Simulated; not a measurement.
**NbB2: stiffness from a series of strains**

```
CELL_PARAMETERS angstrom
3.11000 0.00000 0.00000
-1.55500 2.69334 0.00000
0.00000 0.00000 3.27000
ATOMIC_POSITIONS crystal
Nb 0.00000 0.00000 0.00000
B 0.33333 0.66667 0.50000
B 0.66667 0.33333 0.50000
```

Atoms are numbered in the order listed.

The cell is COD entry 1510778, as deposited and not checked against the literature; nothing was relaxed.

Spin polarisation is left out, and whether a magnetic state lies lower isn't shown here.

Level of theory: DFT, PBEsol, all-electron LAPW, scalar-relativistic.

Sampling and basis: a Γ-centred 15×15×13 k mesh, Fermi–Dirac smearing of 0.08 eV, basis error target 1 meV/atom, no spin polarisation.

The strain is applied along the Cartesian axes of the cell as listed (the other components stay zero). Fractional coordinates are held (clamped ions).

σ is the change of stress from the unstrained cell, whose pressure is -1.19 GPa (positive in compression); in σ tension is positive, so slopes are stress–strain coefficients at that pressure. In a metal the k mesh adds noise.

Only quantities that a quadratic follows smoothly over the whole series are listed; rougher ones are left out.

```tsv
εxx = εyy	σzz (GPa)	σxx (GPa)
-0.0200	-8.55	-15.82
0.0000	0.00	0.00
0.0100	3.64	6.94
0.0200	6.92	13.29
```

**Question.** Fit the series and read off the stiffness at zero strain.

**Answer.** Least-squares fits y = p0 + p1 x + p2 x² to the rows give σzz (GPa): p1 = 387, p2 = -2000; σxx (GPa): p1 = 728, p2 = -3100. So C13 + C23 = 387 GPa and C11 + C12 = 728 GPa, for these axes.

**Question.** One run, at εxx = εyy = -0.0100, is withheld. Predict its row.

**Answer.** The fits give -4.08, -7.60; the run gave -4.04, -7.58.

Cost: 5 timed runs behind this (inputs of 3 atoms) needed 40 to 45 s of wall time each (median 43 s), on one thread of Arm Neoverse V1 or Arm Neoverse V2. Launch command: `dft run input.yaml --threads 1 --pin off --max-ram 4096MiB --backend cpu --events-out ev --progress --plain --runs-dir out`. The hosts were shared, and the program was a development build.
